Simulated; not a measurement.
# NbB2 under changes of volume

One of the cells (9.089 Å³/atom); the others are scaled copies at fixed shape and fractional positions:

```xyz
3
Lattice="3.0860 0.0000 0.0000 -1.5430 2.6726 0.0000 0.0000 0.0000 3.3060" Properties=species:S:1:pos:R:3 pbc="T T T"
Nb    0.0000    0.0000    0.0000
B     1.5430    0.8909    1.6530
B     0.0000    1.7817    1.6530
```

| Item | Value |
| --- | --- |
| Program | unnamed code |
| Functional | BLYP |
| Dispersion | D4 |
| Potentials or basis | built-in PAW |
| Cutoff | 420 eV (not typed: the program's choice for these potentials) |
| k mesh | 10 × 10 × 8 |
| Occupations | fermi-dirac, width 0.05 eV |
| Spin | no spin polarisation |

```tsv
volume (Å³/atom)	energy over the lowest point (meV/atom)	pressure (GPa)
8.543	?	?
8.725	14.54	13.1
8.907	3.61	6.3
9.089	0.00	0.2
9.271	3.02	-5.4
9.452	12.02	-10.4
9.634	26.44	-14.9
```

Problem. What does the run at 8.543 Å³/atom give?

Solution. Energy over the lowest point 33.53 meV/atom; pressure 20.6 GPa.

Worked out: A Birch-Murnaghan fit of order 3 (a polynomial in V^(-2/3)) to the other rows has its minimum at 9.09 Å³/atom with B0 = V·E''(V) = 291 GPa and B' = 4.0 at fixed shape and positions, which overstates the stiffness. It gives 33.60 meV/atom at 8.543 Å³/atom, against the run's 33.53, and -dE/dV = 20.6 GPa, against 20.6.

Energies are extrapolated to zero smearing.

Caveats: pairwise dispersion overbinds metals, which lowers pressure and volume; the PAW data sets come from PBE, with cores solved anew for the run's functional, which leaves a small shift of forces and pressure.

Run times: 7 timed runs behind this (BLYP+D4 single point; inputs of 3 atoms) needed 2 to 2.6 s of wall time each (median 2 s), on 2 threads of Arm Neoverse N1. Launch command: `dft run input.yaml --threads 2 --pin off --max-ram 5120MiB --backend cpu --events-out ev --progress --plain --runs-dir out`. The hosts were shared, and the program was a development build.
